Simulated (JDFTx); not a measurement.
Wanted: the native input for a JDFTx 1.7.0 (patched build) run.

* Task: single point
* Functional: PBE
* Potentials or basis: PseudoDojo-SR-PBE-0.5-standard
* Cutoff: 789 eV
* Density cutoff: 6313 eV
* k mesh: 8 × 8 × 5
* Occupations: fermi-dirac, width 0.05 eV
* Spin: no spin polarisation
* Bands: 18
* Density cutoff over wavefunction cutoff: 8
* Max SCF steps: 100
* SCF threshold on the energy: 1e-09 Ha
* Solver of the electrons: scf
* Further solve for the empty bands: yes

The system is HfS2.

```
CELL_PARAMETERS angstrom
3.63966 0.00000 0.00000
-1.81983 3.15204 0.00000
0.00000 0.00000 6.05556
ATOMIC_POSITIONS crystal
Hf 0.00000 0.00000 0.00000
S 0.33333 0.66667 0.23605
S 0.66667 0.33333 0.76395
```

The cell is a database's computed one.

The input as run:

HfS2.in

```
lattice \
    6.8779684858    -3.4389842429     0.0000000000 \
    0.0000000000     5.9564954351     0.0000000000 \
    0.0000000000     0.0000000000    11.4433545989
coords-type Lattice
ion Hf     0.0000000000     0.0000000000     0.0000000000 1
ion S      0.3333333333     0.6666666667     0.2360479500 1
ion S      0.6666666667     0.3333333333     0.7639520500 1

ion-species pseudo/Hf.upf
ion-species pseudo/S.upf
elec-cutoff 29 232
elec-ex-corr gga-PBE
kpoint-folding 8 8 5
elec-smearing Fermi 0.0018374661
elec-n-bands 18
electronic-SCF nIterations 100 energyDiffThreshold 1e-09
electronic-minimize nIterations 30 energyDiffThreshold 1e-7
converge-empty-states yes
forces-output-coords Cartesian

dump-name run.$VAR
dump End Ecomponents EigStats BandEigs Kpoints Forces Stress
```

Potentials or basis: PseudoDojo-SR-PBE-0.5-standard.

The run is started by

```bash
$ jdftx -c 1 -i HfS2.in -o HfS2.out
```

It gave:

* Pressure: 1.7 GPa
* Largest force: 0.197 eV/Å
* Band gap on the k mesh: 1.23 eV, indirect (least direct gap 1.94 eV)
* Loewdin charges: Hf +0.76; S -0.31 e

Caveat: the empty levels aren't tightly converged; spin-orbit coupling is left out, which moves the levels of the heavy elements; an odd mesh through Γ misses points on the zone boundary, where band edges often lie; this functional lacks dispersion, which binds the layers, so the pressure and a relaxed spacing across them are unreliable.

Wall time 2.8 min on 1 thread of Arm Neoverse V1, with other jobs on the host, peak memory 0.24 GiB.
